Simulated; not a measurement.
# CaO2 (I4/mmm): convergence with wavefunction cutoff

Aim: find how far wavefunction cutoff must go before the results for CaO2 settle, at r2SCAN. This setting moves, with any that are tied to it; all else stays.

Everything below comes from runs of the program. Logs are shortened: lines on timing, memory, paths and dates and some standing lists are left out, and cuts for length are marked.

### 1 The structure

The structure is tetragonal, space group I4/mmm (No. 139). Conventional cell: a = 3.280 Å, b = 3.280 Å, c = 6.715 Å, α = 90.00°, β = 90.00°, γ = 90.00°. Around Ca (site symmetry 4/mmm) lie 10 O at 2.44 to 2.61 Å. O (site symmetry 4mm) is surrounded by 1 O at 1.50 Å.

The cell comes from a database or a generator and needn't be the stable form of this composition.

### 2 With wavefunction cutoff 200 eV

input.yaml

```yaml
crystal:
  lattice:
    - [-1.6401221511, 1.6401221511, 3.35756846]
    - [1.6401221511, -1.6401221511, 3.35756846]
    - [1.6401221511, 1.6401221511, -3.35756846]
  atoms:
    - { symbol: Ca, position: [0.5, 0.5, 0.0] }
    - { symbol: O, position: [0.11204902, 0.11204902, 0.0] }
    - { symbol: O, position: [0.88795098, 0.88795098, 0.0] }
hamiltonian:
  xc: r2scan
  pseudopotentials: { kind: paw }
kpoints:
  mp_grid: { grid: [10, 10, 10] }
scf:
  occupations: { method: methfessel_paxton, width: 0.1 }
output:
  forces: true
  stress: true
  eigenvalues: true
basis:
  ecutwfc: "200 eV"
```

Potentials or basis: built-in PAW.

Launch:

```sh
> dft run input.yaml --threads 2 --pin off --max-ram 5632MiB --backend cpu --events-out ev --progress --plain --runs-dir out
```

The log of the run:

```text
Warning: basis.ecutwfc = 200 eV is below the records' recommended 500 eV, and the density's cutoff is lower with it unless basis.ecutrho_ratio is high enough to keep the records' density cutoff: compare with a run at a higher cutoff
Warning: RAYON_NUM_THREADS=2 ignored (pool sized by the plan → 2); use --threads N
Engine: dft, x86_64-unknown-linux-gnu
Pseudopotentials: kind: paw
Pseudopotential: Ca, paw, valence charge 10, recommended cutoff 500 eV (meta_gga), Ca.paw
Pseudopotential: O, paw, valence charge 6, recommended cutoff 500 eV (meta_gga), O.paw
Functional definition: r2SCAN
  parameter k0 = 0.174
  parameter k1 = 0.065
  parameter a1 = 4.9479
  exchange = r2scan_x(k0 = k0, k1 = k1, a1 = a1)
  correlation = r2scan_c
Crystal: 3 atoms, lattice volume = 36.127 Å³
Basis set: ecut = 200 eV, 235 PW (Γ), exchange–correlation on 80×80×80 points (64 copies of the dense FFT grid, shifted against one another)
Bands: 15, of which v1, the nominal top of the filled ones, is band 11 counted from 1 (10 counted from 0)
Symmetry: 16 space group operations
Space group: I4/mmm (ITA 139), of the structure as read, at distance tolerance 3.3e-5 Å
k-points: 102 of 1000
Non-local potential: Ca, projectors of the file, l = 0: 3, l = 1: 2, l = 2: 2
Non-local potential: O, projectors of the file, l = 0: 2, l = 1: 2, l = 2: 1
PAW form: soft (Blöchl's): semilocal exchange-correlation on the pseudo side does not see the compensation charge
PAW frozen core: Ca, regenerated for the run's functional (the file was generated under x = pbe(κ = 0.804, μ = 0.2195149727645171), c = pbe(β = 0.06672455060314922))
PAW frozen core: O, regenerated for the run's functional (the file was generated under x = pbe(κ = 0.804, μ = 0.2195149727645171), c = pbe(β = 0.06672455060314922))
PAW one-centre angular grid: Ca, 302 points (default); XC on 160 Gauss nodes
[... 11 lines left out ...]
SCF iter   7: F=-2945.539564 eV  HF=-2945.539564 eV  |F-HF|=1.60e-8  |Δ(HF+E_count)|=   6.39e-8  S|Δr|=    0.00e0  Δρ=8.18e-6  dr2=2.29e-8  dr2_τ=1.55e-9  ethr=4.55e-10  ⟨swp⟩=5.4  Hψ=7435  notcnv=0
SCF 1 converged in 7 iterations: F = -2945.539564 eV  dr2 = 2.29e-8
SCF converged after 7 iterations
Stability not checked: this state was not tested for a lower state beside it, because cold or Methfessel-Paxton smearing, or corrected tetrahedra, fill the levels in a way that the test cannot read (fill_not_monotonic; see scf.lower_state_search)
Free energy (F): -2945.539564 eV
Harris-Foulkes:  -2945.539564 eV  (|F-HF|=1.60e-8)
Internal energy: -2945.539564 eV  (E = F + TS)
E sigma→0 (E₀):  -2945.539564 eV
Fermi energy:    9.534241 eV
Step filling:    the computed levels leave a gap of 3.4044 eV = 34.0 smearing widths at the electron count; against every level under it full and every level over it empty, smearing changes F+E_penalty+E_count by +1.64e-127 meV and its σ→0 estimate by -2.36e-125 meV
--- Per-component energies (eV) ---
  E_band       = -149.490454
  E_kinetic    = 658.343060
  E_local      = -1227.792122  (includes V_loc(G=0)·N_el)
  E_nonlocal   = 124.464947
  E_hartree    = 403.606962
  E_xc         = -293.965910
  E_vxc        = -421.166383  (∫ρ·V_xc dr)
  E_paw        = -1168.745520  (= ΣΔE_a)
  E_vpaw       = -117.399140  (= ΣTr[D̂ρ^β])
  E_aug_tail   = 0.038186  (compensation charges beyond the density's cutoff)
  E_vtau       = 26.803626  (kinetic-family band-sum trace: ∫τ·v_τ [+ j·A + Jᵃ·Aᵃ] dr)
  E_ewald      = -1441.204620
  E_core_change = -0.284547  (= ΣΔE_core)
  E_smearing   = 0.000000  (= −TS)
  E_closure    = 0.000000  (closes the sum)
  Σ components = -2945.539564   (vs F -2945.539564, Δ=0.00e0)
--- Forces (eV/Å), atoms counted from 1 ---
  atom   1  Ca     0.00000000     0.00000000    -0.00000000
  atom   2  O      0.00000000    -0.00000000     3.95435868
  atom   3  O     -0.00000000     0.00000000    -3.95435868
  max |Σ_I F_I| component: 8.88e-16 eV/Å
--- Stress (GPa, compression-positive) ---
       -1.436932      -0.000000      -0.000000
       -0.000000      -1.436932       0.000000
       -0.000000       0.000000      31.876034
  P = ⅓ Tr σ = 9.6674 GPa (96.674 kbar)
--- Band table (eV; the first three rows and the last of 102) ---
  k-point 0: bands = ["-33.2517", "-15.5977", "-13.2346", "-13.1460", "-13.1460", "-8.8777", "1.0335", "4.1061", "4.1061", "6.8276", "6.8276", "12.3160", "12.9687", "14.0281", "15.7032"]
  k-point 1: bands = ["-33.2386", "-15.7238", "-13.2148", "-13.1710", "-12.9608", "-8.9220", "1.0964", "3.7414", "4.0719", "6.6546", "6.7313", "12.8434", "13.0155", "14.6114", "15.7212"]
  k-point 2: bands = ["-33.2054", "-15.9007", "-13.2397", "-13.1995", "-12.7025", "-8.9936", "1.3093", "3.2585", "3.9347", "6.2671", "7.2546", "12.7761", "14.1930", "15.4723", "15.7027"]
  k-point 101: bands = ["-33.2587", "-15.4172", "-13.6982", "-13.1969", "-13.1969", "-9.1261", "2.4425", "3.6715", "3.6715", "7.3866", "7.3866", "11.2344", "11.6676", "14.8377", "15.8131"]
```

Run time: 3.1 s. Hardware: 2 threads of Intel Xeon at 2.50GHz (Skylake/Cascade Lake), shared host; peak memory 0.33 GiB.

What came out:

* Free energy: -2945.5396 eV
* Pressure: 9.7 GPa
* Largest force: 3.954 eV/Å
* Band gap on the k mesh: 3.40 eV, indirect (least direct gap 3.54 eV)

### 3 With wavefunction cutoff 250 eV

Edit input.yaml of step 2 so:

```diff
@@ -21,2 +21,2 @@
 basis:
-  ecutwfc: "200 eV"
+  ecutwfc: "250 eV"
```

Potentials or basis: built-in PAW.

Launch:

```sh
> dft run input.yaml --threads 2 --pin off --max-ram 5632MiB --backend cpu --events-out ev --progress --plain --runs-dir out
```

Wall time 4 s (2 threads of Intel Xeon at 2.50GHz (Skylake/Cascade Lake), shared host); peak memory 0.36 GiB.

Results:

```yaml
Free_energy: -2956.2678 eV
Pressure: 3.7 GPa
Largest_force: 0.987 eV/Å
Band_gap_on_the_k_mesh: 3.19 eV, indirect (least direct gap 3.34 eV)
```

### 4 With wavefunction cutoff 300 eV

Edit input.yaml of step 3 so:

```diff
@@ -21,2 +21,2 @@
 basis:
-  ecutwfc: "250 eV"
+  ecutwfc: "300 eV"
```

Launch:

```sh
> dft run input.yaml --threads 2 --pin off --max-ram 5632MiB --backend cpu --events-out ev --progress --plain --runs-dir out
```

Run time: 4 s. Hardware: 2 threads of Intel Xeon at 2.50GHz (Skylake/Cascade Lake), shared host; peak memory 0.38 GiB.

Results:

| Property | Result |
| --- | --- |
| Free energy | -2959.0793 eV |
| Pressure | -0.7 GPa |
| Largest force | 0.192 eV/Å |
| Band gap on the k mesh | 3.53 eV, indirect (least direct gap 3.64 eV) |

### 5 With wavefunction cutoff 350 eV

Edit input.yaml of step 4 so:

```diff
@@ -21,2 +21,2 @@
 basis:
-  ecutwfc: "300 eV"
+  ecutwfc: "350 eV"
```

Launch:

```sh
> dft run input.yaml --threads 2 --pin off --max-ram 5632MiB --backend cpu --events-out ev --progress --plain --runs-dir out
```

It took 4.4 s on 2 threads of Intel Xeon at 2.50GHz (Skylake/Cascade Lake), shared host; peak memory 0.4 GiB.

Results:

```yaml
Free_energy: -2959.7222 eV
Pressure: -1.3 GPa
Largest_force: 0.283 eV/Å
Band_gap_on_the_k_mesh: 3.55 eV, indirect (least direct gap 3.68 eV)
```

### 6 With wavefunction cutoff 400 eV

Edit input.yaml of step 5 so:

```diff
@@ -21,2 +21,2 @@
 basis:
-  ecutwfc: "350 eV"
+  ecutwfc: "400 eV"
```

Potentials or basis: built-in PAW.

Launch:

```sh
> dft run input.yaml --threads 2 --pin off --max-ram 5632MiB --backend cpu --events-out ev --progress --plain --runs-dir out
```

Wall time 5.4 s (2 threads of Intel Xeon at 2.50GHz (Skylake/Cascade Lake), shared host); peak memory 0.43 GiB.

The run converged. Its results:

| Quantity | Value |
| --- | --- |
| Free energy | -2959.8570 eV |
| Pressure | -1.2 GPa |
| Largest force | 0.263 eV/Å |
| Band gap on the k mesh | 3.56 eV, indirect (least direct gap 3.69 eV) |

### 7 With wavefunction cutoff 450 eV

Edit input.yaml of step 6 so:

```diff
@@ -21,2 +21,2 @@
 basis:
-  ecutwfc: "400 eV"
+  ecutwfc: "450 eV"
```

Launch:

```sh
> dft run input.yaml --threads 2 --pin off --max-ram 5632MiB --backend cpu --events-out ev --progress --plain --runs-dir out
```

It took 5.7 s on 2 threads of Intel Xeon at 2.50GHz (Skylake/Cascade Lake), shared host; peak memory 0.47 GiB.

It converged, with:

```
Free energy            : -2959.8767 eV
Pressure               : -1.1 GPa
Largest force          : 0.258 eV/Å
Band gap on the k mesh : 3.56 eV, indirect (least direct gap 3.69 eV)
```

### 8 With wavefunction cutoff 500 eV

Edit input.yaml of step 7 so:

```diff
@@ -21,2 +21,2 @@
 basis:
-  ecutwfc: "450 eV"
+  ecutwfc: "500 eV"
```

Launch:

```sh
> dft run input.yaml --threads 2 --pin off --max-ram 5632MiB --backend cpu --events-out ev --progress --plain --runs-dir out
```

It took 7.1 s on 2 threads of Intel Xeon at 2.50GHz (Skylake/Cascade Lake), shared host; peak memory 0.48 GiB.

It converged, with:

| Property | Result |
| --- | --- |
| Free energy | -2959.8799 eV |
| Pressure | -1.1 GPa |
| Largest force | 0.258 eV/Å |
| Band gap on the k mesh | 3.56 eV, indirect (least direct gap 3.69 eV) |

### 9 With wavefunction cutoff 600 eV

Edit input.yaml of step 8 so:

```diff
@@ -21,2 +21,2 @@
 basis:
-  ecutwfc: "500 eV"
+  ecutwfc: "600 eV"
```

Potentials or basis: built-in PAW.

Launch:

```sh
> dft run input.yaml --threads 2 --pin off --max-ram 5632MiB --backend cpu --events-out ev --progress --plain --runs-dir out
```

Run time: 8.5 s. Hardware: 2 threads of Intel Xeon at 2.50GHz (Skylake/Cascade Lake), shared host; peak memory 0.59 GiB.

The run converged. Its results:

```yaml
Free_energy: -2959.8864 eV
Pressure: -1.1 GPa
Largest_force: 0.264 eV/Å
Band_gap_on_the_k_mesh: 3.56 eV, indirect (least direct gap 3.69 eV)
```

### 10 With wavefunction cutoff 800 eV

Edit input.yaml of step 9 so:

```diff
@@ -21,2 +21,2 @@
 basis:
-  ecutwfc: "600 eV"
+  ecutwfc: "800 eV"
```

Launch:

```sh
> dft run input.yaml --threads 2 --pin off --max-ram 5632MiB --backend cpu --events-out ev --progress --plain --runs-dir out
```

Run time: 12 s. Hardware: 2 threads of Intel Xeon at 2.50GHz (Skylake/Cascade Lake), shared host; peak memory 0.71 GiB.

The run converged. Its results:

- Free energy: -2959.8903 eV
- Pressure: -1.2 GPa
- Largest force: 0.268 eV/Å
- Band gap on the k mesh: 3.56 eV, indirect (least direct gap 3.69 eV)

### 11 The series at a glance

```tsv
wavefunction cutoff	energy less the tightest run, at zero smearing (meV/atom)	pressure (GPa)	largest force (eV/Å)	gap on the mesh (eV)	SCF cycles	CPU time (s)	peak memory (GiB)
200 eV	4783.59	9.67	3.954	3.404	7	5.5	0.33
250 eV	1207.51	3.71	0.987	3.187	7	7.3	0.36
300 eV	270.35	-0.69	0.192	3.528	6	7.2	0.38
350 eV	56.05	-1.31	0.283	3.550	6	8.1	0.4
400 eV	11.11	-1.16	0.263	3.559	6	10	0.43
450 eV	4.56	-1.13	0.258	3.560	6	11	0.47
500 eV	3.48	-1.13	0.258	3.560	6	13	0.48
600 eV	1.32	-1.15	0.264	3.560	6	16	0.59
800 eV	0.00	-1.16	0.268	3.559	6	24	0.71
```

Against the tightest run, the pressure stays within 0.1 GPa from 400 eV on; the largest force stays within 0.005 eV/Å from 600 eV on; the gap on the mesh stays within 0.01 eV from 350 eV on. Not settled before the last step: the energy (to 1 meV/atom). The tightest run that finished is the yardstick and may itself not be fully converged.

Caveats: the PAW data sets come from PBE, with cores solved anew for the run's functional, which leaves a small shift of forces and pressure.
